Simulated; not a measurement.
# ReB2 (P6_3/mmc): a series of runs

One crystal, ReB2, is run at these levels: r2SCAN+U; tasks: relaxation of cell and atoms.

All numbers are computed with an electronic-structure code; they aren't measurements. Logs are shortened: lines on timing, memory, paths and dates and some standing lists are left out, and cuts for length are marked.

### Step 1. The structure

Symmetry: P6_3/mmc, No. 194, hexagonal system. The conventional cell has a = 2.900 Å, b = 2.900 Å, c = 7.478 Å, α = 90.00°, β = 90.00°, γ = 120.00°. Re (site symmetry -6m2) has 8 B at 2.23 to 2.26 Å as nearest neighbours. B (site symmetry 3m) has 3 B at 1.82 Å as nearest neighbours.

### Step 2. Relaxation of cell and atoms, r2SCAN+U

input.yaml

```yaml
crystal:
  lattice:
    - [2.9, 0.0, 0.0]
    - [-1.45, 2.511473671, 0.0]
    - [0.0, 0.0, 7.478]
  atoms:
    - { symbol: Re, position: [0.6666666667, 0.3333333333, 0.75] }
    - { symbol: Re, position: [0.3333333333, 0.6666666667, 0.25] }
    - { symbol: B, position: [0.6666666667, 0.3333333333, 0.452] }
    - { symbol: B, position: [0.3333333333, 0.6666666667, 0.952] }
    - { symbol: B, position: [0.6666666667, 0.3333333333, 0.048] }
    - { symbol: B, position: [0.3333333333, 0.6666666667, 0.548] }
hamiltonian:
  xc: r2scan
  pseudopotentials: { kind: paw }
  hubbard: { sites: [{ species: Re, l: d, u_eff: 3.0 }] }
kpoints:
  mp_grid: { grid: [11, 11, 4] }
scf:
  occupations: { method: fermi_dirac, width: 0.05 }
output:
  forces: true
  stress: true
  eigenvalues: true
  write_density: true
  write_potential: true
  elf: true
  volumetric_format: npy
relax:
  f_tol: 0.01
  max_steps: 40
  cell: { stress_tol: 0.05 }
```

Potentials or basis: built-in PAW.

Started as:

```sh
> dft run input.yaml --threads 2 --pin off --max-ram 5632MiB --backend cpu --events-out ev --progress --plain --runs-dir out
```

The log of the run:

```text
Warning: RAYON_NUM_THREADS=2 ignored (pool sized by the plan → 2); use --threads N
Re: projections on atomic orbitals take those of the free atom [Kr 4d10 4f14] 5s2 5p6 5d5 6s2, of charge +0.00 (hamiltonian.pseudopotentials.projection_atoms); the dataset's partial waves leave at most 7.1e-5 of an orbital's norm unspanned inside its sphere
B: projections on atomic orbitals take those of the free atom [He] 2s2 2p1, of charge +0.00 (hamiltonian.pseudopotentials.projection_atoms); the dataset's partial waves leave at most 3.0e-9 of an orbital's norm unspanned inside its sphere
Engine: dft, aarch64-unknown-linux-gnu
Pseudopotentials: kind: paw
Pseudopotential: Re, paw, valence charge 15, recommended cutoff 500 eV (meta_gga), Re.paw
Pseudopotential: B, paw, valence charge 3, recommended cutoff 500 eV (meta_gga), B.paw
Functional definition: r2SCAN
  parameter k0 = 0.174
  parameter k1 = 0.065
  parameter a1 = 4.9479
  exchange = r2scan_x(k0 = k0, k1 = k1, a1 = a1)
  correlation = r2scan_c
Crystal: 6 atoms, lattice volume = 54.464 Å³
Basis set: ecut = 500 eV, 1383 PW (Γ), exchange–correlation on 96×96×240 points (64 copies of the dense FFT grid, shifted against one another)
Bands: 27, of which v1, the nominal top of the filled ones, is band 21 counted from 1 (20 counted from 0)
Symmetry: 24 space group operations
Space group: P63/mmc (ITA 194), of the structure as read, at distance tolerance 3.8e-5 Å
k-points: 48 of 484
Non-local potential: Re, projectors of the file, l = 0: 3, l = 1: 2, l = 2: 2, l = 3: 1
Non-local potential: B, projectors of the file, l = 0: 2, l = 1: 2, l = 2: 1
PAW form: soft (Blöchl's): semilocal exchange-correlation on the pseudo side does not see the compensation charge
PAW frozen core: Re, regenerated for the run's functional (the file was generated under x = pbe(κ = 0.804, μ = 0.2195149727645171), c = pbe(β = 0.06672455060314922))
PAW frozen core: B, regenerated for the run's functional (the file was generated under x = pbe(κ = 0.804, μ = 0.2195149727645171), c = pbe(β = 0.06672455060314922))
PAW one-centre angular grid: Re, 590 points (default); XC on 160 Gauss nodes
PAW one-centre angular grid: B, 302 points (default); XC on 160 Gauss nodes
Initial density: superposition of atomic densities (chi_scale 0.1, normalization cell, long waves of neutral atoms under a Hubbard term (reshape's long-wave potential 0.00 eV rms, cloud 2.35 Å wide))
Initial wavefunctions: pseudopotential atomic-orbital guess
Functional: x = r2scan, c = r2scan; τ floored in thin density (d = 2e-4 eV/Å³)
SCF iter   1: F=—  HF=-22384.365973 eV  |F-HF|=—  |Δ(HF+E_count)|=         —  Δρ=9.33e-2  dr2=7.52e0  dr2_τ=9.51e-1  ethr=3.10e-3  ⟨swp⟩=6.0  Hψ=5692  notcnv=0  defer=2
preconditioner: auto → Kerker (q_TF=auto, 2.613 Å⁻¹)  [metal: Δε(μ)=0.074 eV  Ē_g=9.732 eV  σ=0.050 eV  W_gap=0.35  n_scr=12 (ndim 8)  ℏωp=25.7 eV  f_vac=0.000  D(μ)=1.07/eV (n_scr^D=4)]
SCF iter   2: F=—  HF=-22383.285364 eV  |F-HF|=—  |Δ(HF+E_count)|=    1.08e0  Δρ=3.97e-2  dr2=1.02e0  dr2_τ=1.79e-1  ethr=3.10e-3  ⟨swp⟩=2.6  Hψ=2612  notcnv=0  defer=45
SCF iter   3: F=—  HF=-22383.303341 eV  |F-HF|=—  |Δ(HF+E_count)|=   1.80e-2  Δρ=1.39e-2  dr2=1.16e-1  dr2_τ=3.06e-3  ethr=2.44e-3  ⟨swp⟩=2.1  Hψ=2023  notcnv=0  defer=46
SCF iter   4: F=—  HF=-22383.321966 eV  |F-HF|=—  |Δ(HF+E_count)|=   1.86e-2  Δρ=4.97e-3  dr2=1.57e-2  dr2_τ=2.15e-3  ethr=2.76e-4  ⟨swp⟩=2.3  Hψ=2364  notcnv=0  defer=51
SCF iter   5: F=—  HF=-22383.323631 eV  |F-HF|=—  |Δ(HF+E_count)|=   1.67e-3  Δρ=1.10e-3  dr2=1.26e-3  dr2_τ=1.36e-4  ethr=3.73e-5  ⟨swp⟩=2.1  Hψ=2052  notcnv=0  defer=50
SCF iter   6: F=—  HF=-22383.323624 eV  |F-HF|=—  |Δ(HF+E_count)|=   6.92e-6  Δρ=3.84e-4  dr2=1.68e-4  dr2_τ=8.79e-6  ethr=3.01e-6  ⟨swp⟩=2.2  Hψ=1854  notcnv=0  defer=50
[... 62 lines left out ...]
--- Per-component energies (eV) ---
  E_band       = -221.307610
  E_kinetic    = 1286.082055
  E_local      = -2112.307545  (includes V_loc(G=0)·N_el)
  E_nonlocal   = 140.808089
  E_hartree    = 784.740760
  E_xc         = -903.093014
  E_vxc        = -851.497145  (∫ρ·V_xc dr)
  E_hubbard    = 7.248293  (on-site DFT+U / exact-exchange correction)
  E_vhub       = -3.059557  (the Hubbard potential's part of the band-sum identity)
  E_paw        = -17698.182327  (= ΣΔE_a)
  E_vpaw       = -294.277744  (= ΣTr[D̂ρ^β])
  E_aug_tail   = -0.000077  (compensation charges beyond the density's cutoff)
  E_vtau       = 43.462815  (kinetic-family band-sum trace: ∫τ·v_τ [+ j·A + Jᵃ·Aᵃ] dr)
  E_ewald      = -3887.593220
  E_core_change = -1.015509  (= ΣΔE_core)
  E_smearing   = -0.012644  (= −TS)
  E_closure    = 0.000000  (closes the sum)
  Σ components = -22383.325139   (vs F -22383.325139, Δ=0.00e0)
--- Forces (eV/Å), atoms counted from 1 ---
  atom   1  Re     0.00000000    -0.00000000     0.00000000
  atom   2  Re     0.00000000     0.00000000     0.00000000
  atom   3  B      0.00000000     0.00000000    -0.00002927
  atom   4  B      0.00000000    -0.00000000    -0.00002927
  atom   5  B      0.00000000     0.00000000     0.00002927
  atom   6  B     -0.00000000    -0.00000000     0.00002927
  max |Σ_I F_I| component: 1.16e-17 eV/Å
--- Stress (GPa, compression-positive) ---
        0.001077       0.000000       0.000000
        0.000000       0.001077       0.000000
        0.000000       0.000000      -0.005810
  P = ⅓ Tr σ = -0.0012 GPa (-0.012 kbar)
--- Band table (eV; the first three rows and the last of 48) ---
  k-point 0: bands = ["-63.5144", "-63.5142", "-25.0232", "-24.9919", "-24.5130", "-24.5130", "-24.5110", "-24.5110", "3.3018", "5.6296", "7.9040", "11.1091", "14.6809", "14.6924", "15.4638", "15.4638", "15.7965", "15.7965", "15.9445", "15.9445", "18.2998", "18.2998", "20.8940", "20.8940", "22.4332", "23.6554", "23.6554"]
  k-point 1: bands = ["-63.5143", "-63.5142", "-25.0186", "-24.9965", "-24.5127", "-24.5127", "-24.5113", "-24.5113", "3.5172", "5.0224", "8.6439", "10.7754", "14.6626", "14.6639", "15.4473", "15.4473", "15.5583", "15.5583", "16.4029", "16.4029", "17.8881", "17.8881", "21.3526", "21.3526", "22.6207", "23.2306", "23.2306"]
  k-point 2: bands = ["-63.5143", "-63.5143", "-25.0076", "-25.0076", "-24.5120", "-24.5120", "-24.5120", "-24.5120", "4.1333", "4.1333", "9.8523", "9.8523", "14.6409", "14.6409", "15.4468", "15.4468", "15.4468", "15.4468", "17.1164", "17.1164", "17.1164", "17.1164", "22.2947", "22.2947", "22.2947", "22.2947", "23.1641"]
  k-point 47: bands = ["-63.4641", "-63.4641", "-25.0134", "-25.0134", "-24.8930", "-24.8930", "-24.8875", "-24.8875", "8.5144", "8.5144", "10.1304", "10.1304", "11.1488", "11.1488", "13.2351", "13.2351", "13.9323", "13.9323", "15.5400", "15.5400", "19.1023", "19.1023", "21.1307", "21.1307", "23.4444", "23.4444", "26.0341"]
Occupation matrices written to <dir>
--- Relaxed structure (5 steps of the walk, 5 accepted, 1 SCFs on fresh bases) ---
  F+E_penalty+E_count = -22383.32513937 eV   max|allowed force component| = 2.927e-5 eV/Å   (the final SCF, on the basis selected at the relaxed cell)
  cell:  # Å, volume = 54.3618 Å³
    - [2.900228110478336, 0.0, 0.0]
    - [-1.450114055239168, 2.51167122044398, 0.0]
    - [0.0, 0.0, 7.462751625468234]
  atoms:
    - { symbol: Re, position: [0.6666666666666666, 0.3333333333333333, 0.75] }
    - { symbol: Re, position: [0.3333333333333333, 0.6666666666666666, 0.25] }
    - { symbol: B, position: [0.6666666666666666, 0.3333333333333333, 0.4514071580433081] }
    - { symbol: B, position: [0.3333333333333333, 0.6666666666666666, 0.9514071580433081] }
    - { symbol: B, position: [0.6666666666666666, 0.3333333333333333, 0.04859284195669202] }
    - { symbol: B, position: [0.3333333333333333, 0.6666666666666666, 0.548592841956692] }
```

rho_z.tsv:

```text
# z_ang	rho[e/angstrom^3]
# format = dft-planar-average/11
# lattice	2.900228110	0.000000000	0.000000000
# lattice	-1.450114055	2.511671220	0.000000000
# lattice	0.000000000	0.000000000	7.462751625
# sites	6
# site	75	1.450114055	0.837223740	5.597063719
# site	75	0.000000000	1.674447480	1.865687906
# site	5	1.450114055	0.837223740	3.368739502
# site	5	-0.000000000	1.674447480	7.100115315
# site	5	1.450114055	0.837223740	0.362636310
# site	5	-0.000000000	1.674447480	4.094012123
0.000000	4.957590e-1
0.124379	4.875269e-1
0.248758	4.687799e-1
0.373138	4.517208e-1
0.497517	4.439208e-1
0.621896	4.441504e-1
[... 52 lines left out ...]
7.213993	4.687799e-1
7.338372	4.875269e-1
```

v_z.tsv:

```text
# z_ang	v_es[eV]	v_tot[eV]
# format = dft-planar-average/11
# xc	r2scan
# density_cutoff_ev	2000
# datasets	Re=:simpson_from_first_knot:soft:shift=0	B=:simpson_from_first_knot:soft:shift=0
# lattice	2.900228110	0.000000000	0.000000000
# lattice	-1.450114055	2.511671220	0.000000000
# lattice	0.000000000	0.000000000	7.462751625
# sites	6
# site	75	1.450114055	0.837223740	5.597063719
# site	75	0.000000000	1.674447480	1.865687906
# site	5	1.450114055	0.837223740	3.368739502
# site	5	-0.000000000	1.674447480	7.100115315
# site	5	1.450114055	0.837223740	0.362636310
# site	5	-0.000000000	1.674447480	4.094012123
0.000000	6.493516e0	-6.767309e0
0.124379	6.706674e0	-6.566668e0
0.248758	7.237153e0	-5.961430e0
0.373138	7.951777e0	-5.092561e0
0.497517	8.916567e0	-4.041111e0
0.621896	1.022960e1	-2.727846e0
[... 52 lines left out ...]
7.213993	7.237153e0	-5.961430e0
7.338372	6.706674e0	-6.566668e0
```

It took 29 s on 2 threads of Arm Neoverse V2, shared host; peak memory 0.61 GiB.

What came out:

| Quantity | Value |
| --- | --- |
| Free energy | -22383.3251 eV |
| Relaxed volume | 9.06 Å³/atom |
| Relaxed cell | a = 2.900 Å, b = 2.900 Å, c = 7.463 Å, α = 90.00°, β = 90.00°, γ = 120.00° |
| Space group after relaxing (to 0.05 Å) | P6_3/mmc (No. 194) |
| Energy gained by relaxing | 0.3 meV/atom |
| Ionic steps | 6 |
| Pressure after relaxing | 0.0 GPa |
| Band gap on the k mesh | none (metal or under the smearing width) |

Step by step:
```csv
step,energy change (eV),largest force (eV/Å),volume (Å³)
1,0.0000,0.0987,54.46
2,-0.0013,0.0396,54.32
3,-0.0015,0.0154,54.34
4,-0.0015,0.0020,54.39
5,-0.0016,0.0001,54.36
6,-0.0015,0.0000,54.36
```

Final structure:
```cif
data_structure
_symmetry_space_group_name_H-M 'P 1'
_symmetry_Int_Tables_number 1
_cell_length_a 2.9002
_cell_length_b 2.9002
_cell_length_c 7.4628
_cell_angle_alpha 90.000
_cell_angle_beta 90.000
_cell_angle_gamma 120.000
_cell_volume 54.36
loop_
_atom_site_label
_atom_site_type_symbol
_atom_site_fract_x
_atom_site_fract_y
_atom_site_fract_z
_atom_site_occupancy
Re1 Re 0.66667 0.33333 0.75000 1
Re2 Re 0.33333 0.66667 0.25000 1
B1 B 0.66667 0.33333 0.45141 1
B2 B 0.33333 0.66667 0.95141 1
B3 B 0.66667 0.33333 0.04859 1
B4 B 0.33333 0.66667 0.54859 1
```

Levels at points of the mesh, in eV from the Fermi level:
```csv
k point,band 17,band 18,band 19,band 20,band 21,band 22,band 23,band 24,band 25,band 26
"(0.00, 0.00, 0.00)",-2.37,-2.37,-2.22,-2.22,0.14,0.14,2.73,2.73,4.27,5.49
"(0.00, 0.00, -0.50)",-2.72,-2.72,-1.05,-1.05,-1.05,-1.05,4.13,4.13,4.13,4.13
```

Eigenvalues of the final occupation matrices:
| site | spin | trace | eigenvalues |
| --- | --- | --- | --- |
| site 1 | 1 | 2.93 | 0.52 0.59 0.59 0.61 0.61 |
| site 2 | 1 | 2.93 | 0.52 0.59 0.59 0.61 0.61 |

Caveat: the plane-wave basis is chosen anew once the cell has moved, so the energies of steps on either side of that aren't comparable; U without spin polarisation on a metal has little footing; the PAW data sets come from PBE, with cores solved anew for the run's functional, which leaves a small shift of forces and pressure; the U is typed as a test and isn't derived for this compound.

[end of part 1 of 3]
